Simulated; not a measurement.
YHg:

```
Hg Y
1.0
     3.68000    0.00000    0.00000
     0.00000    3.68000    0.00000
     0.00000    0.00000    3.68000
Hg Y
1 1
Cartesian
  0.0000 0.0000 0.0000
  1.8400 1.8400 1.8400
```

| Property | Result |
| --- | --- |
| Program | unnamed code |
| Task | relaxation of cell and atoms |
| Functional | LDA |
| Potentials or basis | all-electron LAPW, relativistic spinors |
| Basis error allowed | 0.001 eV/atom |
| k mesh | 5 × 5 × 5 |
| Occupations | fermi-dirac, width 0.05 eV |
| Spin | spin-orbit coupling, no magnetisation |

At the start: volume 24.92 Å³/atom.

**Question.** How do energy, volume and symmetry change on relaxing?

**Answer.** Over 5 steps the energy falls by 19.7 meV/atom and the volume is 23.51 Å³/atom (-5.6 %); space group Pm-3m (No. 221, to 0.05 Å).

The path:
```tsv
step	energy change (eV)	largest force (eV/Å)	volume (Å³)
1	0.0000	0.0000	49.84
2	-0.0189	0.0000	45.16
3	-0.0391	0.0000	47.22
4	-0.0394	0.0000	47.03
5	-0.0394	0.0000	47.03
```

Final structure:
```
CELL_PARAMETERS angstrom
3.60954 0.00000 0.00000
0.00000 3.60954 0.00000
0.00000 0.00000 3.60954
ATOMIC_POSITIONS crystal
Hg 0.00000 0.00000 0.00000
Y 0.50000 0.50000 0.50000
```

Caveat: the k mesh is thin for a metal, which can move the energy by tens of meV per atom.

Cost: the LDA cell relaxation with spin-orbit coupling behind this (2 atoms in its input) took 1.9 min of wall time on one thread of Arm Neoverse V2, with a peak memory of 0.41 GiB. Launch command: `dft run input.yaml --threads 1 --pin off --max-ram 3072MiB --backend cpu --events-out ev --progress --plain --runs-dir out`. The host was shared, so the time is rough. The program was a development build.
